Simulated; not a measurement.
# AlCr2 (I4/mmm): equation of state

The task here is to estimate one member of a computed series from the others.

Method: DFT LDA, scalar-relativistic, plane waves, PAW.

## Starting point

The structure is tetragonal, space group I4/mmm (No. 139). The conventional cell has a = 2.894 Å, b = 2.894 Å, c = 8.501 Å, α = 90.00°, β = 90.00°, γ = 90.00°. Around Al (site symmetry 4/mmm) lie 10 Cr at 2.58 to 2.68 Å and 4 Al at 2.89 Å. Cr (site symmetry 4mm) is surrounded by 4 Cr at 2.33 Å and 5 Al at 2.58 to 2.68 Å.

Coordinates:

```
Al Cr
1.0
     2.89389    0.00000    0.00000
     0.00000    2.89389    0.00000
     0.00000    0.00000    8.50110
Al Cr
2 4
Cartesian
  0.0000 0.0000 0.0000
  1.4469 1.4469 4.2506
  0.0000 0.0000 2.6776
  0.0000 0.0000 5.8235
  1.4469 1.4469 6.9282
  1.4469 1.4469 10.0740
```

An earlier run at LDA left this cell at 11.866 Å³/atom and 0.00 GPa (14×14×6 mesh).

Volume factors to run: 0.980, 1.020, 0.960, 1.040.

Set-up of the first run:

Contents of input.yaml:

```yaml
crystal:
  lattice:
    - [2.874468296, 0.0, 0.0]
    - [0.0, 2.874468296, 0.0]
    - [0.0, 0.0, 8.4440464477]
  atoms:
    - { symbol: Al, position: [0.0, 0.0, 0.0] }
    - { symbol: Cr, position: [0.0, 0.0, 0.3149749545], spin: 0.05 }
    - { symbol: Cr, position: [0.0, 0.0, 0.6850250455], spin: 0.05 }
    - { symbol: Al, position: [0.5, 0.5, 0.5] }
    - { symbol: Cr, position: [0.5, 0.5, 0.8149748132], spin: -0.05 }
    - { symbol: Cr, position: [0.5, 0.5, 1.1850251868], spin: -0.05 }
basis:
  ecutwfc: 420
  ecutrho_ratio: 4
kpoints:
  mp_grid: { grid: [14, 14, 6] }
hamiltonian:
  xc: lda
scf:
  occupations: { method: gaussian, width: 0.05 }
output:
  forces: true
  stress: true
  eigenvalues: true
  populations: true
magnetization:
  spin_polarized: true
relax:
  f_tol: 0.01
  max_steps: 40
  cell: { stress_tol: 0.1, fix: [volume] }
```

Run with:

```
$ dft run input.yaml --threads 2 --pin off --max-ram 5120MiB --backend cpu --events-out ev --progress --plain --runs-dir out
```

Among the steps run: Scaling the volume by 0.980; Scaling the volume by 1.020; Volume × 0.960; Scaling the volume by 1.040.

One of the session's tables, all rows but one given; the rest of the session is left out.

It belongs to the step «The fit». 

| volume (Å³/atom) | energy (meV/atom) | pressure (GPa) |
| --- | --- | --- |
| 11.391 | 13.45 | 9.41 |
| 11.628 | 3.25 | 4.46 |
| 11.866 | 0.00 | 0.00 |
| 12.103 | ? | ? |
| 12.340 | 11.70 | -7.64 |

Estimate the missing values for volume (Å³/atom) = 12.103.

Worked estimate for «energy (meV/atom)». A straight line through the neighbours (11.866, 0.00) and (12.340, 11.70) gives 0.00 + (11.70 − 0.00) × (12.103 − 11.866) / (12.340 − 11.866) = 5.85; a parabola fitted to 3 rows on both sides gives 2.83.

The run gave: energy (meV/atom): 3.02; pressure (GPa): -4.02. In «energy (meV/atom)» the line misses by +2.83 and the parabola by -0.19.

Limits of these values: Warnings in the runs' records: seeded moment not kept, anti translation declined, stability check not made.

Time and hardware: 5 of the runs behind this (inputs of 6 atoms) took 89 s to 1.7 min of wall time each (median 94 s), on 2 threads of Arm Neoverse V2. The hosts were shared, and the program was a development build.
